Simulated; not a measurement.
Structure relaxation of Fe3N

Level of theory: DFT PBE, scalar-relativistic, plane waves, PAW. Cutoff 420 eV, Γ-centred k mesh, Gaussian smearing, collinear spin, first started from parallel moments.

The start is a database structure of Fe3N, space group P6_322 (No. 182).

```yaml
crystal:
  lattice:
    - [4.71600, 0.00000, 0.00000]
    - [-2.35800, 4.08418, 0.00000]
    - [0.00000, 0.00000, 4.39400]
  atoms:
    - { symbol: Fe, position: [0.00000, 0.66655, 0.00000] }
    - { symbol: Fe, position: [0.33345, 0.33345, 0.00000] }
    - { symbol: Fe, position: [0.66655, 0.00000, 0.00000] }
    - { symbol: Fe, position: [0.33345, 0.00000, 0.50000] }
    - { symbol: Fe, position: [0.66655, 0.66655, 0.50000] }
    - { symbol: Fe, position: [0.00000, 0.33345, 0.50000] }
    - { symbol: N, position: [0.33333, 0.66667, 0.25000] }
    - { symbol: N, position: [0.66667, 0.33333, 0.75000] }
```

Steps on the 6×6×4 mesh (8 atoms). 4 of 5 steps are shown, and the free energy counts from the last. Trial steps that were taken back and renewals of the plane-wave basis can be among the rows.

| step | ΔF (meV/atom) | V (Å³/atom) | P (GPa) | largest force component (eV/Å) |
| --- | --- | --- | --- | --- |
| 1 | 16.1 | 10.58 | -8.19 | 0.072 |
| 2 | 3.2 | 10.29 | -4.03 | 0.065 |
| 3 | -0.8 | 10.00 | 1.08 | 0.008 |
| 5 | 0.0 | 10.05 | -0.11 | 0.009 |

A final relaxation ran on a 12×12×10 mesh. The relaxed crystal, P6_322 (No. 182):

```
Fe N
1.0
     4.64754    0.00000    0.00000
    -2.32377    4.02489    0.00000
     0.00000    0.00000    4.30695
Fe N
6 2
Direct
  0.00000 0.67296 0.00000
  0.32704 0.32704 0.00000
  0.67296 0.00000 0.00000
  0.32704 0.00000 0.50000
  0.67296 0.67296 0.50000
  0.00000 0.32704 0.50000
  0.33333 0.66667 0.25000
  0.66667 0.33333 0.75000
```

```json
{"Volume per atom": "10.07 Å³", "Density": "7.48 g/cm³", "Energy over the elements": "-0.06 eV/atom", "Gap on the 12×12×10 mesh": "0 eV (a metal)", "Net moment per atom": "1.53 μB", "Largest site moment": "1.93 μB"}
```

Formation energies are uncorrected and refer to the elements' standard structures at the same level (N₂ as a molecule).

The final run used a 12×12×10 mesh on its 8-atom cell and 0.10 eV smearing. For metals, differences of a few meV/atom aren't resolved.

Symmetry constrained the relaxation, so the result can be a saddle point.

Cost: 3 runs of about 13 core-minutes in all, on Intel Xeon Platinum 8488C (Sapphire Rapids) (shared hosts).